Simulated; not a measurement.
The system is NaCrO2.

```
CELL_PARAMETERS angstrom
1.49540 0.86337 5.25411
-1.49540 0.86337 5.25411
0.00000 -1.72674 5.25411
ATOMIC_POSITIONS crystal
Cr 0.00000 0.00000 0.00000
Na 0.50000 0.50000 0.50000
O 0.73280 0.73280 0.73280
O 0.26720 0.26720 0.26720
```

The cell is a database's computed one.

Base run:

* Program: an electronic-structure code
* Functional: RPBE
* Potentials or basis: built-in PAW
* Cutoff: 420 eV (not typed: the program's choice for these potentials)
* k mesh: 10 × 10 × 10
* Occupations: fermi-dirac, width 0.05 eV
* Spin: collinear spin, ferromagnetic start
* Starting moments: [3.0, 0.0, 0.0, 0.0] μB

Its results: band gap on the k mesh 1.48 eV, indirect (least direct gap 1.71 eV); pressure 9.5 GPa; net moment 3.00 μB per cell; site moments Cr +2.44; Na +0.00; O +0.02 μB; largest force 0.096 eV/Å.

Q: The run is repeated on the same cell with these changes: functional from RPBE to PBEsol. What comes out?

A: Band gap on the k mesh 1.18 eV, indirect (least direct gap 1.39 eV); pressure -1.9 GPa; net moment 3.00 μB per cell; site moments Cr +2.42; Na +0.00; O +0.02 μB; largest force 0.331 eV/Å.

PBEsol binds more tightly than RPBE, so the same cell stands under less pressure.

Caveats: a cell with one magnetic atom can't hold antiferromagnetic order, which such compounds often take; the PAW data sets come from PBE, with cores solved anew for the run's functional, which leaves a small shift of forces and pressure.

Wall-clock times with 4 atoms in the input: RPBE band structure, 7 s; PBEsol band structure, 7.5 s. They ran on 2 threads of Intel Xeon Platinum 8488C (Sapphire Rapids). Launch command: `dft run input.yaml --threads 2 --pin off --max-ram 5632MiB --backend cpu --events-out ev --progress --plain --runs-dir out`. This isn't a like-for-like benchmark. The hosts were shared, and the program was a development build.
